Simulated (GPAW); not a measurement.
Runs of GPAW 26.7.0 on TiZn3. The structure is cubic, space group Pm-3m (No. 221). The conventional cell has a = 3.881 Å, b = 3.881 Å, c = 3.881 Å, α = 90.00°, β = 90.00°, γ = 90.00°. Zn (site symmetry 4/mmm) is surrounded by 8 Zn at 2.74 Å and 4 Ti at 2.74 Å. Ti (site symmetry m-3m) has 12 Zn at 2.74 Å as nearest neighbours. The cell comes from a database or a generator and needn't be the stable form of this composition.

```csv
U,gap on the mesh (eV),pressure (GPa)
Ti d U = 6 eV,none,5.3
Ti d U = 4 eV,none,(a)
Ti d U = 3 eV,none,4.1
Ti d U = 5 eV,none,4.9
Ti d U = 2 eV,none,(b)
```

Alike in all rows: task single point; level PBE+U; potentials or basis GPAW PAW data sets (gpaw-data 1.2.1), pw; no spin polarisation; cell as given; k mesh 5 × 5 × 5; cutoff (eV) 600; smearing fermi-dirac 0.05 eV.

Task: Fill in the values left out.

Result: (a) 4.5; (b) 3.8.

Caveats: U without spin polarisation on a metal has little footing; the U is typed as a test and isn't derived for this compound.

A gap of «none» marks a metal or a gap under the smearing width.

Time and hardware: 5 timed runs behind this (PBE+U single point; inputs of 4 atoms) needed 24 to 27 s of wall time each (median 26 s), on one thread of Arm Neoverse V1. The hosts were shared with other jobs.
